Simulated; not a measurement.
## Property card for SiC2N4

Level of theory: DFT PBEsol, scalar-relativistic, plane waves, PAW.

Settings: cutoff 420 eV, Γ-centred mesh 4×4×4 on the computed 14-atom cell, Gaussian smearing of 0.02 eV; no spin polarisation.

The structure is relaxed at this level of theory with its symmetry kept. Whether it is the stable form of this composition wasn't checked.

```
Si C N
1.0
     6.66904    0.00000    0.00000
     0.00000    6.66904    0.00000
     0.00000    0.00000    6.66904
Si C N
2 4 8
Cartesian
  3.3345 3.3345 3.3345
  0.0000 0.0000 0.0000
  5.0018 1.6673 1.6673
  1.6673 1.6673 5.0018
  5.0018 5.0018 5.0018
  1.6673 5.0018 1.6673
  0.9705 5.6985 0.9705
  4.3050 4.3050 4.3050
  5.6985 5.6985 5.6985
  2.3640 4.3050 2.3640
  2.3640 2.3640 4.3050
  4.3050 2.3640 2.3640
  0.9705 0.9705 5.6985
  5.6985 0.9705 0.9705
```

```
Space group                                                                                                                                 : Pn-3m (No. 224)
Volume per atom                                                                                                                             : 21.19 Å³
Formation energy from the elements' standard states (uncorrected)                                                                           : -0.206 eV/atom
Kohn–Sham band gap                                                                                                                          : 4.22 eV, indirect from Γ to (0.276, 0.276, 0.276)
Löwdin character of the top 1 eV of the valence band                                                                                        : N 2p 95 %
Löwdin character of the lowest 1 eV of the conduction band                                                                                  : C 2p 39 %, N 2p 23 %, Si 3p 20 %, unprojected 11 %
Electron masses at the edge by Cartesian direction of the standard setting (m_e; degenerate bands sorted by energy; no spin-orbit coupling) : x: 1.2; y: 1.2; z: 1.2
Hole masses at the edge by Cartesian direction of the standard setting (m_e; degenerate bands sorted by energy; no spin-orbit coupling)     : x: 0.89, 0.89, 0.81; y: 0.89, 0.89, 0.81; z: 0.89, 0.89, 0.81
Bulk modulus                                                                                                                                : 106 GPa
Its pressure derivative                                                                                                                     : 3.9
Electronic dielectric constant xx, yy, zz of the standard setting (independent particles)                                                   : 3.0, 3.0, 3.0
```

Cost: 12 runs of about 6.2 core-minutes in all, on Intel Xeon 6975P-C (Granite Rapids) (shared hosts).